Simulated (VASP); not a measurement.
LiBr under changes of volume

One of the cells (21.228 Å³/atom); the others are scaled copies at fixed shape and fractional positions:

```
CELL_PARAMETERS angstrom
0.00000 2.76887 2.76887
2.76887 0.00000 2.76887
2.76887 2.76887 0.00000
ATOMIC_POSITIONS crystal
Br 0.50000 0.50000 0.50000
Li 0.00000 0.00000 0.00000
```

* Program: VASP 6.6.1
* Functional: PBEsol
* Potentials or basis: VASP PAW PBE potentials, release 64 (Br, Li_sv)
* Cutoff: 520 eV
* k mesh: 8 × 8 × 8
* Occupations: fermi-dirac, width 0.05 eV
* Spin: no spin polarisation

```csv
volume (Å³/atom),energy over the lowest point (meV/atom),gap on the mesh (eV)
19.563,?,?
19.979,0.00,4.95
20.395,1.27,4.86
21.228,7.72,4.69
21.644,12.62,4.61
22.060,18.49,4.54
```

Task: What does the run at 19.563 Å³/atom give?

Result: Energy over the lowest point 0.24 meV/atom; gap on the mesh 5.05 eV.

Worked out: A Birch-Murnaghan fit of order 3 (a polynomial in V^(-2/3)) to the other rows has its minimum at 19.83 Å³/atom, just outside them, with B0 = V·E''(V) = 29 GPa and B' = 4.3. It gives 0.23 meV/atom at 19.563 Å³/atom, against the run's 0.24. A straight line through the other rows of the gap, of slope -4.16 eV per unit of ln V (its deformation potential), extrapolates to 5.03 eV, against the run's 5.05.

Energies are extrapolated to zero smearing.

Caveats: the cutoff is under 1.25 times the usual one of these potentials, so pressure, stress and relaxed cells hold a basis-set (Pulay) error; the PAW data sets were made with another functional, which shifts forces and pressure a little.

Spin-orbit coupling on Br is left out.

Time and hardware: 6 timed runs behind this (PBEsol equation of state; inputs of 2 atoms) took 8.5 to 12 s of wall time each (median 11 s), on one MPI rank of Intel Xeon Platinum 8488C (Sapphire Rapids). Launch command: `mpirun -np 1 vasp_std > vasp.out`. The hosts were shared with other jobs, which can slow a run.
